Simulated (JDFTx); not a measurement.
# Nb2InS4 in JDFTx: further runs

Runs on Nb2InS4. Level: revPBE. Tasks: finite electric field.

Everything below comes from runs of JDFTx 1.7.0 (patched build). Logs are shortened: lines on timing, memory, paths and dates and some standing lists are left out, and cuts for length are marked. The log counts tension as positive stress, the text compression.

### 1 The slab as given

The cell holds a slab with vacuum, 7 atoms: a = 3.339 Å, b = 3.339 Å, c = 26.876 Å, α = 90.00°, β = 90.00°, γ = 120.00°.

### 2 Finite electric field, revPBE

Contents of Nb2InS4.in:

```
lattice \
    6.3095321301    -3.1547660651     0.0000000000 \
    0.0000000000     5.4642151106     0.0000000000 \
    0.0000000000     0.0000000000    50.7875213486
coords-type Lattice
ion S      0.3333333300     0.6666666600     0.2790635487 0
ion S      0.3333333300     0.6666666600     0.3955257484 0
ion S      0.3333333300     0.6666666600     0.6044742516 1
ion S      0.3333333300     0.6666666600     0.7209364513 1
ion Nb     0.6666666700     0.3333333400     0.3372946485 0
ion Nb     0.6666666700     0.3333333400     0.6627053515 1
ion In     0.3333333300     0.6666666600     0.5000000000 1

ion-species pseudo/S.upf
ion-species pseudo/Nb.upf
ion-species pseudo/In.upf
elec-cutoff 41
elec-ex-corr gga-x-pbe-r gga-c-pbe
kpoint-folding 4 4 1
elec-smearing Fermi 0.0018374661
elec-n-bands 41
electronic-SCF nIterations 100 energyDiffThreshold 1e-08
electronic-minimize nIterations 30 energyDiffThreshold 1e-7
coulomb-interaction Slab 001
coulomb-truncation-embed 0.000000 0.000000 0.500000
electric-field 0 0 -0.00583407
converge-empty-states yes
forces-output-coords Cartesian

dump-name run.$VAR
dump End Ecomponents EigStats BandEigs Kpoints Forces Dipole ElecDensity Dtot KEdensity
```

Potentials or basis: PseudoDojo-SR-PBE-0.5-standard with smoothed tails.

The run is started by

```sh
jdftx -c 1 -i Nb2InS4.in -o Nb2InS4.out
```

Output:

```text
*************** JDFTx 1.7.0 (patched build) ***************

Input parsed successfully to the following command list (including defaults):
[... the input with its defaults ...]

---------- Setting up symmetries ----------

Found 24 point-group symmetries of the bravais lattice
Found 6 space-group symmetries with basis
reduced to 6 space-group symmetries with electric field
Applied RMS atom displacement 3.29131e-08 bohrs to make symmetries exact.

---------- Initializing the Grid ----------
R =
[      6.30953     -3.15477            0  ]
[            0      5.46422            0  ]
[            0            0      50.7875  ]
unit cell volume = 1750.98
G =
[   0.995824   0.574939         -0  ]
[          0    1.14988          0  ]
[          0         -0   0.123715  ]
Minimum fftbox size, Smin = [  40  40  296  ]
Chosen fftbox size, S = [  40  40  300  ]

---------- Exchange Correlation functional ----------
Initialized LibXC exchange functional 'Revised PBE from Zhang & Yang'
Initialized LibXC correlation functional 'Perdew, Burke & Ernzerhof'

---------- Setting up pseudopotentials ----------
Width of ionic core gaussian charges (only for fluid interactions / plotting) set to 0

Reading pseudopotential file 'pseudo/S.upf':
  'S' pseudopotential, 'PBE' functional
  Generated using ONCVPSP code by D. R. Hamann
  6 valence electrons, 2 orbitals, 6 projectors, 1001 radial grid points, with lMax = 2
    3S    l: 0   occupation:  2.0   eigenvalue: -0.634163
    3P    l: 1   occupation:  4.0   eigenvalue: -0.257567
  Core radius for overlap checks: 1.43 bohrs.

Reading pseudopotential file 'pseudo/Nb.upf':
  'Nb' pseudopotential, 'PBE' functional
  Generated using ONCVPSP code by D. R. Hamann
  13 valence electrons, 4 orbitals, 6 projectors, 1001 radial grid points, with lMax = 2
    4S    l: 0   occupation:  2.0   eigenvalue: -2.145937
    4P    l: 1   occupation:  6.0   eigenvalue: -1.268628
    4D    l: 2   occupation:  4.0   eigenvalue: -0.111731
    5S    l: 0   occupation:  1.0   eigenvalue: -0.146340
  Core radius for overlap checks: 1.37 bohrs.

Reading pseudopotential file 'pseudo/In.upf':
  'In' pseudopotential, 'PBE' functional
  Generated using ONCVPSP code by D. R. Hamann
  13 valence electrons, 3 orbitals, 6 projectors, 1001 radial grid points, with lMax = 2
    4D    l: 2   occupation: 10.0   eigenvalue: -0.684392
    5S    l: 0   occupation:  2.0   eigenvalue: -0.301765
    5P    l: 1   occupation:  1.0   eigenvalue: -0.092561
  Core radius for overlap checks: 2.17 bohrs.

Initialized 3 species with 7 total atoms.

Folded 1 k-points by 4x4x1 to 16 k-points.

---------- Setting up k-points, bands, fillings ----------
Adding inversion symmetry to k-mesh for non-inversion-symmetric unit cell.
Reduced to 4 k-points under symmetry.
Computing the number of bands and number of electrons
Calculating initial fillings.
nElectrons:  63.000000   nBands: 41   nStates: 4

----- Setting up reduced wavefunction bases (one per k-point) -----
average nbasis = 21953.812 , ideal nbasis = 21955.925

---------- Setting up coulomb interaction ----------
Setting up double-sized grid for truncated Coulomb potentials:
R =
[      6.30953     -3.15477            0  ]
[            0      5.46422            0  ]
[            0            0      101.575  ]
unit cell volume = 3501.97
G =
[   0.995824   0.574939         -0  ]
[          0    1.14988          0  ]
[          0         -0  0.0618576  ]
Chosen fftbox size, S = [  40  40  600  ]
Integer grid location selected as the embedding center:
   Grid: [  0  0  150  ]
   Lattice: [  0  0  0.5  ]
   Cartesian: [  0  0  25.3938  ]
Constructing Wigner-Seitz cell: 8 faces (6 quadrilaterals, 2 hexagons)
Range-separation parameter for embedded mesh potentials due to point charges: 0.519072 bohrs.
Initialized slab truncation along lattice direction 001

---------- Setting up 2D ewald sum ----------
Optimum gaussian width for ewald sums = 3.502798 bohr.
Real space sums over 289 unit cells with max indices [  8  8  0  ]
Reciprocal space sums over 81 terms with max indices [  4  4  0  ]

---------- Allocating electronic variables ----------
Initializing wave functions:  linear combination of atomic orbitals
S pseudo-atom occupations:   s ( 2 )  p ( 4 )
Nb pseudo-atom occupations:   s ( 2 2 )  p ( 6 )  d ( 3 )
In pseudo-atom occupations:   s ( 2 )  p ( 1 )  d ( 10 )
	FillingsUpdate:  mu: +1.784153017  nElectrons: 63.000000
LCAOMinimize: Iter:   0  F: -205.9398082786359225  |grad|_K:  3.638e-01  alpha:  1.000e+00
LCAOMinimize: 	Step increased F by 4.746288e+02, reducing alpha to 3.177372e-02.
LCAOMinimize: 	Step increased F by 1.373396e+01, reducing alpha to 3.177372e-03.
	FillingsUpdate:  mu: +0.453889900  nElectrons: 63.000000
[... 81 lines of inner loops ...]
LCAOMinimize: 	Predicted alpha/alphaT>3.000000, increasing alphaT to 7.930512e-02.
	FillingsUpdate:  mu: -0.284678670  nElectrons: 63.000000
LCAOMinimize: Iter:  30  F: -212.4662465035254399  |grad|_K:  6.833e-05  alpha:  1.441e-01  linmin: -1.582e-06  cgtest: -1.883e-02
LCAOMinimize: None of the convergence criteria satisfied after 30 iterations.

-------- Electronic minimization -----------
Will mix electronic density at each iteration.
	FillingsUpdate:  mu: -0.284678610  nElectrons: 63.000000
	FillingsUpdate:  mu: -0.297080488  nElectrons: 63.000000
SCF: Cycle:  0   F: -212.597533050110115   dF: -1.313e-01   |Residual|: 1.705e-01   |deigs|: 1.240e-02
	FillingsUpdate:  mu: -0.290033843  nElectrons: 63.000000
SCF: Cycle:  1   F: -212.450852637110728   dF: +1.467e-01   |Residual|: 1.015e-01   |deigs|: 7.992e-03
	FillingsUpdate:  mu: -0.286600230  nElectrons: 63.000000
SCF: Cycle:  2   F: -211.922074173645115   dF: +5.288e-01   |Residual|: 1.012e-01   |deigs|: 5.745e-03
	FillingsUpdate:  mu: -0.291697319  nElectrons: 63.000000
SCF: Cycle:  3   F: -212.655060917895185   dF: -7.330e-01   |Residual|: 3.568e-02   |deigs|: 6.214e-03
	FillingsUpdate:  mu: -0.288428606  nElectrons: 63.000000
SCF: Cycle:  4   F: -212.730963017496549   dF: -7.590e-02   |Residual|: 1.904e-02   |deigs|: 3.085e-03
	FillingsUpdate:  mu: -0.285715212  nElectrons: 63.000000
SCF: Cycle:  5   F: -212.678798591865984   dF: +5.216e-02   |Residual|: 2.227e-02   |deigs|: 2.991e-03
	FillingsUpdate:  mu: -0.284017664  nElectrons: 63.000000
SCF: Cycle:  6   F: -212.693351275253548   dF: -1.455e-02   |Residual|: 1.843e-02   |deigs|: 1.870e-03
	FillingsUpdate:  mu: -0.282310990  nElectrons: 63.000000
SCF: Cycle:  7   F: -212.592152068476935   dF: +1.012e-01   |Residual|: 3.245e-02   |deigs|: 1.720e-03
	FillingsUpdate:  mu: -0.276364883  nElectrons: 63.000000
SCF: Cycle:  8   F: -212.646490353078917   dF: -5.434e-02   |Residual|: 2.597e-02   |deigs|: 6.241e-03
	FillingsUpdate:  mu: -0.273395615  nElectrons: 63.000000
SCF: Cycle:  9   F: -212.715589976331643   dF: -6.910e-02   |Residual|: 1.436e-02   |deigs|: 3.265e-03
	FillingsUpdate:  mu: -0.270620121  nElectrons: 63.000000
SCF: Cycle: 10   F: -212.740974096856888   dF: -2.538e-02   |Residual|: 4.153e-03   |deigs|: 2.767e-03
	FillingsUpdate:  mu: -0.263502199  nElectrons: 63.000000
SCF: Cycle: 11   F: -212.706109825454689   dF: +3.486e-02   |Residual|: 1.572e-02   |deigs|: 7.007e-03
	FillingsUpdate:  mu: -0.256719503  nElectrons: 63.000000
SCF: Cycle: 12   F: -212.740885805458419   dF: -3.478e-02   |Residual|: 3.597e-03   |deigs|: 6.876e-03
	FillingsUpdate:  mu: -0.252213833  nElectrons: 63.000000
SCF: Cycle: 13   F: -212.740740510550097   dF: +1.453e-04   |Residual|: 3.499e-03   |deigs|: 4.458e-03
	FillingsUpdate:  mu: -0.238556011  nElectrons: 63.000000
SCF: Cycle: 14   F: -212.742417924383716   dF: -1.677e-03   |Residual|: 1.783e-03   |deigs|: 1.368e-02
	FillingsUpdate:  mu: -0.230109261  nElectrons: 63.000000
SCF: Cycle: 15   F: -212.742147027043700   dF: +2.709e-04   |Residual|: 2.242e-03   |deigs|: 8.448e-03
	FillingsUpdate:  mu: -0.225226877  nElectrons: 63.000000
SCF: Cycle: 16   F: -212.740677433616781   dF: +1.470e-03   |Residual|: 3.665e-03   |deigs|: 4.900e-03
	FillingsUpdate:  mu: -0.222546258  nElectrons: 63.000000
SCF: Cycle: 17   F: -212.738110039107028   dF: +2.567e-03   |Residual|: 5.330e-03   |deigs|: 2.658e-03
	FillingsUpdate:  mu: -0.222251425  nElectrons: 63.000000
SCF: Cycle: 18   F: -212.738002397068840   dF: +1.076e-04   |Residual|: 5.323e-03   |deigs|: 2.940e-04
	FillingsUpdate:  mu: -0.222691235  nElectrons: 63.000000
SCF: Cycle: 19   F: -212.738259488855931   dF: -2.571e-04   |Residual|: 5.156e-03   |deigs|: 4.356e-04
	FillingsUpdate:  mu: -0.222969577  nElectrons: 63.000000
SCF: Cycle: 20   F: -212.738776449498602   dF: -5.170e-04   |Residual|: 4.801e-03   |deigs|: 2.800e-04
	FillingsUpdate:  mu: -0.223353040  nElectrons: 63.000000
SCF: Cycle: 21   F: -212.738843307834316   dF: -6.686e-05   |Residual|: 4.766e-03   |deigs|: 3.834e-04
	FillingsUpdate:  mu: -0.222875563  nElectrons: 63.000000
SCF: Cycle: 22   F: -212.738488827171807   dF: +3.545e-04   |Residual|: 4.986e-03   |deigs|: 4.773e-04
	FillingsUpdate:  mu: -0.222777064  nElectrons: 63.000000
SCF: Cycle: 23   F: -212.740988846423846   dF: -2.500e-03   |Residual|: 2.950e-03   |deigs|: 1.055e-04
	FillingsUpdate:  mu: -0.221787220  nElectrons: 63.000000
SCF: Cycle: 24   F: -212.742299329218838   dF: -1.310e-03   |Residual|: 8.920e-04   |deigs|: 9.922e-04
	FillingsUpdate:  mu: -0.220705985  nElectrons: 63.000000
SCF: Cycle: 25   F: -212.742396634620320   dF: -9.731e-05   |Residual|: 4.621e-04   |deigs|: 1.088e-03
	FillingsUpdate:  mu: -0.220353277  nElectrons: 63.000000
SCF: Cycle: 26   F: -212.742444721070484   dF: -4.809e-05   |Residual|: 1.179e-04   |deigs|: 3.542e-04
	FillingsUpdate:  mu: -0.220279407  nElectrons: 63.000000
SCF: Cycle: 27   F: -212.742441034293677   dF: +3.687e-06   |Residual|: 2.172e-04   |deigs|: 7.615e-05
	FillingsUpdate:  mu: -0.220192474  nElectrons: 63.000000
SCF: Cycle: 28   F: -212.742445613413508   dF: -4.579e-06   |Residual|: 5.276e-05   |deigs|: 8.571e-05
	FillingsUpdate:  mu: -0.220010970  nElectrons: 63.000000
SCF: Cycle: 29   F: -212.742445165496406   dF: +4.479e-07   |Residual|: 5.838e-05   |deigs|: 1.816e-04
	FillingsUpdate:  mu: -0.219960361  nElectrons: 63.000000
SCF: Cycle: 30   F: -212.742445612357955   dF: -4.469e-07   |Residual|: 1.762e-05   |deigs|: 5.037e-05
	FillingsUpdate:  mu: -0.219945085  nElectrons: 63.000000
SCF: Cycle: 31   F: -212.742445519257046   dF: +9.310e-08   |Residual|: 2.911e-05   |deigs|: 1.533e-05
	FillingsUpdate:  mu: -0.219926410  nElectrons: 63.000000
SCF: Cycle: 32   F: -212.742445625587436   dF: -1.063e-07   |Residual|: 8.442e-06   |deigs|: 1.872e-05
	FillingsUpdate:  mu: -0.219926690  nElectrons: 63.000000
SCF: Cycle: 33   F: -212.742445636205616   dF: -1.062e-08   |Residual|: 3.167e-06   |deigs|: 8.853e-07
	FillingsUpdate:  mu: -0.219927751  nElectrons: 63.000000
SCF: Cycle: 34   F: -212.742445636387089   dF: -1.815e-10   |Residual|: 3.031e-06   |deigs|: 1.347e-06
	FillingsUpdate:  mu: -0.219927700  nElectrons: 63.000000
SCF: Cycle: 35   F: -212.742445638031626   dF: -1.645e-09   |Residual|: 9.184e-07   |deigs|: 1.643e-06
SCF: Converged (|Delta E|<1.000000e-08 for 2 iters).

Setting wave functions to eigenvectors of Hamiltonian
Converging empty states (this may take a while): |deigs|: 1.087e-05

# Ionic positions in lattice coordinates:
ion S   0.333333331904762   0.666666663809524   0.279063548700000 0
ion S   0.333333331904762   0.666666663809524   0.395525748400000 0
ion S   0.333333331904762   0.666666663809524   0.604474251600000 1
ion S   0.333333331904762   0.666666663809524   0.720936451300000 1
ion Nb   0.666666665238095   0.333333330476190   0.337294648500000 0
ion Nb   0.666666665238095   0.333333330476190   0.662705351500000 1
ion In   0.333333331904762   0.666666663809524   0.500000000000000 1

# Forces in Cartesian coordinates:
force S   0.000000000000000  -0.000000000000000   0.000194429051118 0
force S   0.000000000000000   0.000000000000000   0.000343268179856 0
force S   0.000000000000000  -0.000000000000000  -0.000764836529853 1
force S   0.000000000000000  -0.000000000000000  -0.001156287957908 1
force Nb   0.000000000000000   0.000000000000000  -0.003521659943524 0
force Nb   0.000000000000000  -0.000000000000000   0.004916771856005 1
force In   0.000000000000000   0.000000000000000  -0.000021781210160 1

# Energy components:
   Eewald =    -3328.6286950820481252
Eexternal =       -0.0024428010485759
       EH =    -3156.3532652784615493
     Eloc =     6208.0794159845190734
      Enl =        6.6990679658229011
      Exc =      -58.8623862931295747
 Exc_core =       22.6341372931448710
       KE =       93.6951939410844261
-------------------------------------
     Etot =     -212.7389742701167847
       TS =        0.0034713679148319
-------------------------------------
        F =     -212.7424456380316258

IonicMinimize: Iter:   0  F: -212.742445638031626  |grad|_K:  1.475e-03
IonicMinimize: None of the convergence criteria satisfied after 0 iterations.

#--- Lowdin population analysis ---
# oxidation-state S -0.130 -0.154 -0.156 -0.099
# oxidation-state Nb +0.374 +0.378
# oxidation-state In +0.143

Dumping 'run.eigStats' ...
	eMin: -2.238484 at state 0 ( [ +0.000000 +0.000000 +0.000000 ] spin 0 )
	HOMO: -0.220372 at state 3 ( [ +0.250000 +0.250000 +0.000000 ] spin 0 )
	mu  : -0.219933
	LUMO: -0.217691 at state 2 ( [ +0.000000 +0.500000 +0.000000 ] spin 0 )
	eMax: -0.053164 at state 2 ( [ +0.000000 +0.500000 +0.000000 ] spin 0 )
	HOMO-LUMO gap: +0.002681
	Optical gap  : +0.011432 at state 2 ( [ +0.000000 +0.500000 +0.000000 ] spin 0 )
Done!
```

Wall time 9.8 min (1 thread of Arm Neoverse V2, shared host); peak memory 0.34 GiB.

What came out:

- Free energy: -5789.0169 eV
- Largest force: 0.253 eV/Å
- Band gap on the k mesh: none (metal or under the smearing width)
- Loewdin charges: S -0.13, -0.15, -0.16, -0.10; Nb +0.37, +0.38; In +0.14 e

Forces on the atoms (eV/Å):
```
S    0.000  0.000  0.010
Nb   0.000  0.000 -0.181
S    0.000  0.000  0.018
In   0.000  0.000 -0.001
S    0.000  0.000 -0.039
Nb   0.000  0.000  0.253
S    0.000  0.000 -0.059
```

Caveat: the k mesh is coarse (spacing up to 0.54 Å⁻¹), so the values aren't converged; forces may be off by hundredths of an eV/Å; the slab's dipole is good to some per cent; the potentials were made for another functional, which shifts forces and pressure.

### 3 Finite electric field, revPBE

Nb2InS4.in: that of step 2 with these lines changed.

```diff
@@ -25,3 +25,3 @@
 coulomb-truncation-embed 0.000000 0.000000 0.500000
-electric-field 0 0 -0.00583407
+electric-field 0 0 0.00000000
 converge-empty-states yes
@@ -30,2 +30,2 @@
 dump-name run.$VAR
-dump End Ecomponents EigStats BandEigs Kpoints Forces Dipole ElecDensity Dtot KEdensity
+dump End Ecomponents EigStats BandEigs Kpoints Forces Dipole
```

Potentials or basis: PseudoDojo-SR-PBE-0.5-standard with smoothed tails.

The run is started by

```sh
jdftx -c 1 -i Nb2InS4.in -o Nb2InS4.out
```

Output:

```text
*************** JDFTx 1.7.0 (patched build) ***************

Input parsed successfully to the following command list (including defaults):
[... the input with its defaults ...]

---------- Setting up symmetries ----------

Found 24 point-group symmetries of the bravais lattice
Found 6 space-group symmetries with basis
Applied RMS atom displacement 3.29131e-08 bohrs to make symmetries exact.

---------- Initializing the Grid ----------
R =
[      6.30953     -3.15477            0  ]
[            0      5.46422            0  ]
[            0            0      50.7875  ]
unit cell volume = 1750.98
G =
[   0.995824   0.574939         -0  ]
[          0    1.14988          0  ]
[          0         -0   0.123715  ]
Minimum fftbox size, Smin = [  40  40  296  ]
Chosen fftbox size, S = [  40  40  300  ]

---------- Exchange Correlation functional ----------
Initialized LibXC exchange functional 'Revised PBE from Zhang & Yang'
Initialized LibXC correlation functional 'Perdew, Burke & Ernzerhof'

[... 168 lines left out ...]
# Forces in Cartesian coordinates:
force S   0.000000000000000  -0.000000000000000   0.000980966431984 0
force S   0.000000000000000  -0.000000000000000   0.000466735699574 0
force S   0.000000000000000  -0.000000000000000  -0.000644924594973 1
force S   0.000000000000000   0.000000000000000  -0.000427442463604 1
force Nb   0.000000000000000   0.000000000000000  -0.004257052010238 0
force Nb   0.000000000000000  -0.000000000000000   0.004103991842302 1
force In   0.000000000000000   0.000000000000000   0.000094864216839 1

# Energy components:
   Eewald =    -3328.6286950820481252
       EH =    -3156.3452190283292111
     Eloc =     6208.0700433400943439
      Enl =        6.6991116948492122
      Exc =      -58.8624746011632993
 Exc_core =       22.6341372931448710
       KE =       93.6953451705701639
-------------------------------------
     Etot =     -212.7377512128820456
       TS =        0.0034731190154029
-------------------------------------
        F =     -212.7412243318974561

IonicMinimize: Iter:   0  F: -212.741224331897456  |grad|_K:  1.206e-03
IonicMinimize: None of the convergence criteria satisfied after 0 iterations.

#--- Lowdin population analysis ---
# oxidation-state S -0.116 -0.155 -0.154 -0.114
# oxidation-state Nb +0.370 +0.382
# oxidation-state In +0.143

Dumping 'run.eigStats' ...
	eMin: -2.238206 at state 0 ( [ +0.000000 +0.000000 +0.000000 ] spin 0 )
	HOMO: -0.220225 at state 3 ( [ +0.250000 +0.250000 +0.000000 ] spin 0 )
	mu  : -0.219792
	LUMO: -0.217549 at state 2 ( [ +0.000000 +0.500000 +0.000000 ] spin 0 )
	eMax: -0.053020 at state 2 ( [ +0.000000 +0.500000 +0.000000 ] spin 0 )
	HOMO-LUMO gap: +0.002676
	Optical gap  : +0.011438 at state 2 ( [ +0.000000 +0.500000 +0.000000 ] spin 0 )
WARNING: the last solve of the electrons (or of bands or displaced states from it) ended unconverged.
Done!
```

Moments:

```text
#Contribution    x            y            z
Electronic     0.000000     0.000000  1599.807204
     Ionic     0.000000     0.000000 -1599.806922
     Total     0.000000     0.000000     0.000282
```

Run time: 8.2 min. Hardware: 1 thread of Arm Neoverse V2, shared host; peak memory 0.35 GiB.

Results:

```yaml
Free_energy: -5788.9836 eV
Largest_force: 0.219 eV/Å
Band_gap_on_the_k_mesh: none (metal or under the smearing width)
Loewdin_charges: S -0.12, -0.15, -0.11; Nb +0.37, +0.38; In +0.14 e
```

Forces on the atoms (eV/Å):
```
S    0.000  0.000  0.050
Nb   0.000  0.000 -0.219
S    0.000  0.000  0.024
In   0.000  0.000  0.005
S    0.000  0.000 -0.033
Nb   0.000  0.000  0.211
S    0.000  0.000 -0.022
```

Caveat: the k mesh is coarse (spacing up to 0.54 Å⁻¹), so the values aren't converged; forces may be off by hundredths of an eV/Å; the slab's dipole is good to some per cent; the empty levels aren't tightly converged; the potentials were made for another functional, which shifts forces and pressure.

[end of part 1 of 2]
